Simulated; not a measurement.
One relaxed cell of Rb2TiCl6 at several levels

A database entry relaxed whole under r2SCAN at zero pressure (Fm-3m, No. 225):

```xyz
9
Lattice="0.0000 5.0050 5.0050 5.0050 0.0000 5.0050 5.0050 5.0050 0.0000" Properties=species:S:1:pos:R:3 pbc="T T T"
Rb    2.5025    2.5025    2.5025
Rb    7.5076    7.5076    7.5076
Ti    0.0000    0.0000    0.0000
Cl    2.3508    5.0050    5.0050
Cl    5.0050    2.3508    5.0050
Cl    7.6592    5.0050    5.0050
Cl    5.0050    7.6592    5.0050
Cl    5.0050    5.0050    2.3508
Cl    5.0050    5.0050    7.6592
```

Its volume is 27.86 Å³ an atom, +2.7 % against the entry's 27.13, which is old or was flagged in a check.

Single points on this cell with plane-wave PAW DFT (r2SCAN 500 eV, hybrids 420 eV; fermi-dirac occupations of width 0.020 eV; no moments): r2SCAN on a 6×6×6 Γ-centred mesh; HSE06 on a 4×4×4 Γ-centred mesh; PBE0 on a 4×4×4 Γ-centred mesh.

**Question.** What does each level give for gap and charges?

**Answer.** The runs give:

```tsv
level	gap (eV), or kind	pressure (GPa)	Bader charge of Rb (e)	Bader charge of Ti (e)	Bader charge of Cl (e)
r2SCAN	2.45	0.0	+0.89	+2.12	-0.65
HSE06	3.50	0.1	+0.89	+2.18	-0.66
PBE0	4.25	0.0	+0.89	+2.19	-0.66
```

Under r2SCAN the gap is 2.45 eV, over mesh and band path. HSE06 moves it by +1.05 eV and PBE0 by +1.80 eV; PBE0 keeps its exact exchange at long range, which widens the gap over HSE06's by 0.75 eV on their common mesh. The charge on Ti goes from +2.12 to +2.18 e under HSE06.

Caveats: the relaxation kept the start's symmetry; HSE06 is read on its mesh and at the zone's corners, PBE0 on its mesh alone; hybrid pressures are good to a few tenths of a GPa; pressure is positive in compression.

Cost: 4 timed runs behind this (inputs of 9 atoms) took 28 s to 2.4 min of wall time each, on 4 threads of Intel Xeon Platinum 8488C (Sapphire Rapids). Launch command: `dft run input.yaml --threads 4 --pin off --max-ram 10240MiB --backend cpu --events-out ev --progress --plain --runs-dir out`. The hosts were shared, so the times are rough. The program was a development build.
